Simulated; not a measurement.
LaN

```
CELL_PARAMETERS angstrom
0.00000 2.65030 2.65030
2.65030 0.00000 2.65030
2.65030 2.65030 0.00000
ATOMIC_POSITIONS crystal
La 0.00000 0.00000 0.00000
N 0.50000 0.50000 0.50000
```

Atom numbers follow the list: La1, N2.

The conventional cell has a = 5.301 Å, b = 5.301 Å, c = 5.301 Å, α = 90.00°, β = 90.00°, γ = 90.00°. Around La (atom 1) lie 6 N at 2.65 Å. N (atom 2) is surrounded by 6 La at 2.65 Å.

The cell is the one relaxed in the Materials Project (mp-256), not relaxed further here; entries there can be hypothetical.

Spin–orbit coupling is left out, though it moves levels of the heavy atoms by tenths of an eV or more.

Levels of theory: DFT, r2SCAN, all-electron LAPW, scalar-relativistic; DFT, r2SCAN, PAW with the program's default frozen-core files, scalar-relativistic.

For LAPW: a Γ-centred 12×12×12 k mesh, Fermi–Dirac smearing of 0.05 eV, basis error target 0.5 meV/atom, no spin polarisation. PAW takes a cutoff of 500 eV at this cell (files made with PBE, cores remade for this functional). The runs share mesh, smearing and spin set-up. Values come from LAPW unless marked.

| Quantity | Value |
| --- | --- |
| Pressure at this cell | 0.38 GPa |
| Volume per atom | 18.62 Å³ |

**Question.** Bader charges (from the PAW run): what does the calculation give?

**Answer.** La1 +1.81, N2 -1.81 e.

**Question.** Predict this quantity. Löwdin charges (with 0.04 e of the cell spilling out of the atomic basis, so their sizes and signs hang on that basis).

**Answer.** La1 0.79, N2 -0.76 e.

**Question.** Predict this quantity. Band gap.

**Answer.** 0.19 eV, direct at X (0.5, 0, 0.5) (so small a gap may close at points that the mesh and path miss).

Of two timed runs behind this (inputs of 2 atoms), the shorter needed 16 s of wall time and the longer 20 s, on one thread (processor not recorded). Launch command: `dft run input.yaml --threads 1 --pin off --max-ram 2048MiB --backend cpu --events-out ev --progress --plain --runs-dir out`. The program was a development build.
